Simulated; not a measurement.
LaSi3Ir:

```xyz
5
Lattice="-2.1390 2.1390 4.9150 2.1390 -2.1390 4.9150 2.1390 2.1390 -4.9150" Properties=species:S:1:pos:R:3 pbc="T T T"
Ir    0.0000    0.0000    6.4416
La    0.0000    0.0000    0.0000
Si    0.0000    0.0000    4.0421
Si    2.1390    0.0000    2.5705
Si    0.0000    2.1390    2.5705
```

| Quantity | Value |
| --- | --- |
| Program | unnamed code |
| Task | relaxation of cell and atoms |
| Functional | PBEsol |
| Potentials or basis | built-in PAW |
| Cutoff | 420 eV (not typed: the program's choice for these potentials) |
| k mesh | 9 × 9 × 9 |
| Occupations | fermi-dirac, width 0.05 eV |
| Spin | no spin polarisation |

At the start: volume 17.99 Å³/atom.

Question: Where does the relaxation end?

Answer: It ends after 6 steps and the volume is 17.77 Å³/atom (-1.2 %); space group I4mm (No. 107, to 0.05 Å).

Step by step:
```tsv
step	energy change (eV)	largest force (eV/Å)	volume (Å³)
1	0.0000	0.3094	89.95
2	-0.0090	0.1125	88.40
3	-0.0105	0.0307	88.77
4	-0.0107	0.0115	88.85
5	-0.0107	0.0023	88.83
6	-0.0105	0.0023	88.83
```

Final structure:
```xyz
5
Lattice="-2.1275 2.1275 4.9064 2.1275 -2.1275 4.9064 2.1275 2.1275 -4.9064" Properties=species:S:1:pos:R:3 pbc="T T T"
Ir    0.0000    0.0000    6.4140
La    0.0000    0.0000   -0.0107
Si    0.0000    0.0000    4.0463
Si    2.1275    0.0000    2.5739
Si    0.0000    2.1275    2.5739
```

Caveat: the plane-wave basis is chosen anew once the cell has moved, so the energies of steps on either side of that aren't comparable; the PAW data sets come from PBE, with cores solved anew for the run's functional, which leaves a small shift of forces and pressure.

Cost: the PBEsol cell relaxation behind this (5 atoms in its input) took 55 s (wall time) on 2 threads of Arm Neoverse V2, with a peak memory of 0.48 GiB. The command was `dft run input.yaml --threads 2 --pin off --max-ram 5632MiB --backend cpu --events-out ev --progress --plain --runs-dir out`. The host was shared, and the program was a development build.
